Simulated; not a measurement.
SiS2:

```
CELL_PARAMETERS angstrom
-2.77961 2.77961 4.33698
2.77961 -2.77961 4.33698
2.77961 2.77961 -4.33698
ATOMIC_POSITIONS crystal
S 0.65799 0.62500 0.53299
S 0.37500 0.90799 0.03299
S 0.87500 0.34201 0.96701
S 0.09201 0.12500 0.46701
Si 0.00000 0.00000 0.00000
Si 0.75000 0.25000 0.50000
```

The cell comes from a database or a generator and needn't be the stable form of this composition.

Base run:

```yaml
Program: an electronic-structure code
Functional: PBEsol
Potentials_or_basis: all-electron LAPW, scalar-relativistic
Cutoff: 250 eV
Density_cutoff: 999 eV
Basis_error_allowed: 0.002 eV/atom
k_mesh: 7 × 7 × 7
Occupations: fermi-dirac, width 0.05 eV
Spin: no spin polarisation
```

Its results: band gap on the k mesh 3.12 eV, indirect (least direct gap 3.22 eV); pressure 0.1 GPa; largest force 0.180 eV/Å.

The run is repeated on the same cell with these changes: functional from PBEsol to LDA. What comes out?

Band gap on the k mesh 3.05 eV, indirect (least direct gap 3.16 eV); pressure -1.6 GPa; largest force 0.059 eV/Å.

LDA binds more tightly than PBEsol, so the same cell stands under less pressure.

A k mesh can miss the band edges.

Not every run made on this cell is shown here.

Wall time of the runs with 6 atoms in the input: LDA band structure, 49 s; PBEsol band structure, 54 s. They ran on 4 threads of Intel Xeon at 2.5 GHz (Skylake/Cascade Lake). This isn't a like-for-like benchmark. The hosts were shared, and the program was a development build.
